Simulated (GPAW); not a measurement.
Crystal: TiAl.

```
Ti Al
1.0
     3.17906    0.00000    0.00000
     0.00000    3.17906    0.00000
     0.00000    0.00000    3.17906
Ti Al
1 1
Direct
  0.00000 0.00000 0.00000
  0.50000 0.50000 0.50000
```

The cell comes from a database or a generator and needn't be the stable form of this composition.

| Quantity | Value |
| --- | --- |
| Program | GPAW 26.7.0 |
| Task | relaxation of cell and atoms |
| Functional | PBEsol |
| Dispersion | D4 |
| Potentials or basis | PAW data sets generated in the run's folder for this functional |
| Cutoff | 600 eV |
| Basis | pw |
| k mesh | 8 × 8 × 8 |
| Occupations | fermi-dirac, width 0.05 eV |
| Spin | no spin polarisation |

At the start: pressure -4.1 GPa; volume 16.06 Å³/atom.

Question: Where does the relaxation end?

Answer: Over 3 steps the energy falls by 5.8 meV/atom and the volume is 15.49 Å³/atom (-3.6 %); space group Pm-3m (No. 221, to 0.05 Å).

Step by step:
| step | energy change (eV) | largest force (eV/Å) | pressure (GPa) | volume (Å³) |
| --- | --- | --- | --- | --- |
| 1 | 0.0000 | 0.0000 | -4.08 | 32.13 |
| 2 | -0.0057 | 0.0000 | -3.12 | 31.85 |
| 3 | -0.0115 | 0.0000 | 0.12 | 30.98 |

Final structure:
```xyz
2
Lattice="3.1408 0.0000 0.0000 0.0000 3.1408 0.0000 0.0000 0.0000 3.1408" Properties=species:S:1:pos:R:3 pbc="T T T"
Ti    0.0000    0.0000    0.0000
Al    1.5704    1.5704    1.5704
```

Caveat: the real-space grid changes only in steps as the cell moves; pairwise dispersion overbinds metals, which lowers pressure and volume.

The PBEsol+D4 cell relaxation behind this (2 atoms in its input) took 42 s (wall time) on one thread of Intel Xeon Platinum 8259CL (Skylake/Cascade Lake). The host was shared with other jobs, which can slow a run.
